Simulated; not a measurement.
# Straining ScF3

All numbers below come from DFT LDA, scalar-relativistic, plane waves, PAW. (420 eV cutoff, 6×6×6 k-mesh, Gaussian smearing of 0.02 eV, no spin polarisation)

Starting point, cell and atoms relaxed:

```xyz
4
Lattice="3.9730 0.0000 0.0000 0.0000 3.9730 0.0000 0.0000 0.0000 3.9730" Properties=species:S:1:pos:R:3 pbc="T T T"
Sc    0.0000    0.0000    0.0000
F     1.9865    0.0000    0.0000
F     0.0000    1.9865    0.0000
F     0.0000    0.0000    1.9865
```

Deformation: biaxial strain in the a-b plane, with the length and tilt of c and the atoms relaxed, all within the symmetry that the strain leaves. Energies are extrapolated to zero smearing. Stress is positive in compression, on the Cartesian axes of the cell above. Gaps are Kohn–Sham gaps over the whole zone.

Strains computed: -3.0, -2.0, -1.0, +1.0, +2.0, +3.0 %.

Problem. At which strain does the energy stand 29.0 meV/atom over the relaxed crystal with σxx = 10.71, σyy = 10.71, σzz = -0.01 GPa?

Solution. -3.0 %. The gap there is 6.56 eV against 6.36 unstrained.

Run times: 14 of the runs behind this (inputs of 4 atoms) needed 1.7 to 35 s of wall time each (median 9.7 s), on one thread of Intel Xeon at 2.7 GHz. The hosts were shared, so the times are rough. The program was a development build.
